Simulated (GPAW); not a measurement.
Input of a GPAW 26.7.0 run:

Contents of run.py:

```python
from ase import Atoms
from ase.calculators.mixing import SumCalculator
from ase.eos import EquationOfState
from ase.io import Trajectory
from ase.units import GPa
from dftd3.ase import DFTD3
from gpaw import GPAW, PW, setup_paths

setup_paths.insert(0, '.')

atoms = Atoms(['Cu'],
              cell=[[0.0, 1.8075, 1.8075],
                    [1.8075, 0.0, 1.8075],
                    [1.8075, 1.8075, 0.0]],
              scaled_positions=[[0.0, 0.0, 0.0]],
              pbc=True)

traj = Trajectory('eos.traj', 'w')
volumes, energies = [], []
for x in [0.94, 0.96, 0.98, 1.0, 1.02, 1.04, 1.06]:
    a = atoms.copy()
    a.set_cell(atoms.cell * x**(1 / 3), scale_atoms=True)
    calc = GPAW(mode=PW(600),
                xc='PBEsol',
                kpts={'size': (13, 13, 13), 'gamma': True},
                occupations={'name': 'fermi-dirac', 'width': 0.05},
                nbands=14,
                convergence={'density': 1e-05, 'energy': 1e-05},
                maxiter=150,
                txt=f'eos-{x:.2f}.txt')
    a.calc = SumCalculator([calc, DFTD3(method='pbesol', damping='d3bj')])
    energies.append(a.get_potential_energy())
    volumes.append(a.get_volume())
    p = -a.get_stress()[:3].mean() / GPa
    calc.write(f'eos-{x:.2f}.gpw')
    traj.write(a)
    print(f'{x:.2f} {volumes[-1]:10.4f} A^3 {energies[-1]:14.6f} eV {p:9.3f} GPa', flush=True)

v0, e0, B = EquationOfState(volumes, energies, eos='birchmurnaghan').fit()
print(f'V0 = {v0:.4f} A^3, E0 = {e0:.6f} eV, B0 = {B / GPa:.2f} GPa')
```

Potentials or basis: PAW data sets generated in the run's folder for this functional, pw.

Launch:

```console
$ gpaw-setup -f PBEsol Cu
$ OMP_NUM_THREADS=1 python run.py
```

(1) Predict the equilibrium volume.

(2) Estimate the bulk modulus.

## Answers

(1) 10.96 Å³/atom (rough: see the caveat).

(2) 189 GPa (rough).

Caveat: with this Cu data set, volumes or pressures lay over 1.5 % or 2 GPa off other programs in two to four cells of ten; the minimum lies near or beyond the end of the volumes run.

Cost: the PBEsol+D3(BJ) equation of state behind this needed 77 s (wall time) on one thread of Arm Neoverse V1. The host was shared with other jobs.
